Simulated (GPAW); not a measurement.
AlCo3:

```
Co Al
1.0
     3.57495    0.00000    0.00000
     0.00000    3.57495    0.00000
     0.00000    0.00000    3.57495
Co Al
3 1
Direct
  0.00000 0.50000 0.50000
  0.50000 0.00000 0.50000
  0.50000 0.50000 0.00000
  0.00000 0.00000 0.00000
```

The cell comes from a database or a generator and needn't be the stable form of this composition.

```yaml
Program: GPAW 26.7.0
Task: relaxation of cell and atoms
Functional: PBEsol
Dispersion: D3(BJ)
Potentials_or_basis: PAW data sets generated in the run's folder for this functional
Cutoff: 600 eV
Basis: pw
k_mesh: 6 × 6 × 6
Occupations: fermi-dirac, width 0.05 eV
Spin: collinear spin, ferromagnetic start
Starting_moments: "[2.0, 2.0, 2.0, 0.0] μB"
```

At the start: pressure -12.6 GPa; volume 11.42 Å³/atom.

Q: How do energy, volume and symmetry change on relaxing?

A: Over 4 steps the energy falls by 24.8 meV/atom and the volume is 10.71 Å³/atom (-6.2 %); space group Pm-3m (No. 221, to 0.05 Å); moment 3.65 μB per cell.

Step by step:
| step | energy change (eV) | largest force (eV/Å) | pressure (GPa) | volume (Å³) |
| --- | --- | --- | --- | --- |
| 1 | 0.0000 | 0.0000 | -12.57 | 45.69 |
| 2 | -0.0289 | 0.0000 | -10.94 | 45.25 |
| 3 | -0.0970 | 0.0000 | 1.07 | 42.62 |
| 4 | -0.0994 | 0.0000 | -0.05 | 42.84 |

Final structure:
```cif
data_structure
_symmetry_space_group_name_H-M 'P 1'
_symmetry_Int_Tables_number 1
_cell_length_a 3.4989
_cell_length_b 3.4989
_cell_length_c 3.4989
_cell_angle_alpha 90.000
_cell_angle_beta 90.000
_cell_angle_gamma 90.000
_cell_volume 42.84
loop_
_atom_site_label
_atom_site_type_symbol
_atom_site_fract_x
_atom_site_fract_y
_atom_site_fract_z
_atom_site_occupancy
Co1 Co 0.00000 0.50000 0.50000 1
Co2 Co 0.50000 0.00000 0.50000 1
Co3 Co 0.50000 0.50000 0.00000 1
Al1 Al 0.00000 0.00000 0.00000 1
```

Caveat: each step starts from the last one's moments, so a moment once lost doesn't come back; the real-space grid changes only in steps as the cell moves; pairwise dispersion overbinds metals, which lowers pressure and volume.

Cost: the PBEsol+D3(BJ) cell relaxation behind this (4 atoms in its input) needed 2.9 min on one thread of Arm Neoverse V1. The host was shared with other jobs.
